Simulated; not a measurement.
LuBi2ClO4:

```xyz
8
Lattice="3.8232 0.0000 0.0000 0.0000 3.8232 0.0000 0.0000 0.0000 8.8560" Properties=species:S:1:pos:R:3 pbc="T T T"
Bi    1.9116    1.9116    2.4859
Bi    1.9116    1.9116    6.3701
Lu    0.0000    0.0000    0.0000
Cl    0.0000    0.0000    4.4280
O     0.0000    1.9116    1.3461
O     1.9116    0.0000    1.3461
O     0.0000    1.9116    7.5099
O     1.9116    0.0000    7.5099
```

Base run:

| Property | Result |
| --- | --- |
| Program | unnamed code |
| Functional | LDA |
| Potentials or basis | built-in PAW |
| Cutoff | 420 eV |
| Density cutoff | 1680 eV |
| k mesh | 7 × 7 × 3 |
| Occupations | fermi-dirac, width 0.05 eV |
| Spin | no spin polarisation |

Its results: band gap on the k mesh 1.25 eV, indirect (least direct gap 1.48 eV); pressure -4.8 GPa; largest force 0.473 eV/Å.

Q: After a change of settings the same cell gave: band gap on the k mesh 1.28 eV, indirect (least direct gap 1.50 eV); pressure -1.1 GPa; largest force 0.188 eV/Å. Which change was it?
A. functional from LDA to PBEsol
B. k mesh from 7 × 7 × 3 to 6 × 6 × 4; occupations from fermi-dirac, width 0.05 eV to fixed; potential files from those of the base run to others of the same set
C. functional from LDA to r2SCAN; cutoff from 420 eV to 500 eV; density cutoff from 1680 eV to 2000 eV

A: A.

PBEsol binds less tightly than LDA, so the same cell stands under more pressure.

Caveats: the k mesh misses the band edges, so the gap on the mesh is wider than the one along the path; spin-orbit coupling is left out, which as a rule narrows the gap of such compounds by several tenths of an eV; the PAW data sets come from PBE, with cores solved anew for the run's functional, which leaves a small shift of forces and pressure.

Not every run made on this cell is shown here.

Wall time of the runs with 8 atoms in the input: LDA band structure (2 runs), 5.6 to 21 s each on 2 to 4 threads; PBEsol band structure, 21 s on 4 threads; r2SCAN band structure, 26 s on 4 threads. They ran on AMD EPYC 7R13 (Zen 3) or Intel Xeon at 2.5 GHz (Skylake/Cascade Lake). Launch command of the longest: `dft run input.yaml --threads 4 --pin off --max-ram 11264MiB --backend cpu --events-out ev --progress --plain --runs-dir out`. Each time covers all that its run computed. The hosts were shared, and the program was a development build.
